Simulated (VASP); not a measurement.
The system is SiC (Moissanite 3C).

```
Si C
1.0
     0.00000    2.17900    2.17900
     2.17900    0.00000    2.17900
     2.17900    2.17900    0.00000
Si C
1 1
Direct
  0.00000 0.00000 0.00000
  0.75000 0.75000 0.75000
```

Base run:

```yaml
Program: VASP 6.6.1
Functional: PBE0
Potentials_or_basis: VASP PAW PBE potentials, release 64 (Si, C)
Cutoff: 520 eV
k_mesh: 8 × 8 × 8
Occupations: gaussian, width 0.02 eV
Spin: no spin polarisation
```

Its results: band gap on the k mesh 2.95 eV, indirect (least direct gap 6.47 eV); pressure -2.0 GPa.

Task: The run is repeated on the same cell with these changes: functional from PBE0 to HSE06. What comes out?

Result: Band gap on the k mesh 2.25 eV, indirect (least direct gap 5.75 eV); pressure -1.8 GPa.

Caveats: the PAW data sets were made with another functional, which shifts forces and pressure a little.

Wall-clock times with 2 atoms in the input: PBE0 band structure, 4.7 min; HSE06 band structure, 5.6 min. They ran on 4 MPI ranks of AMD EPYC 9R45 (Zen 5). The times give a sense of scale, and aren't a controlled comparison. The hosts were shared with other jobs, which can slow a run.
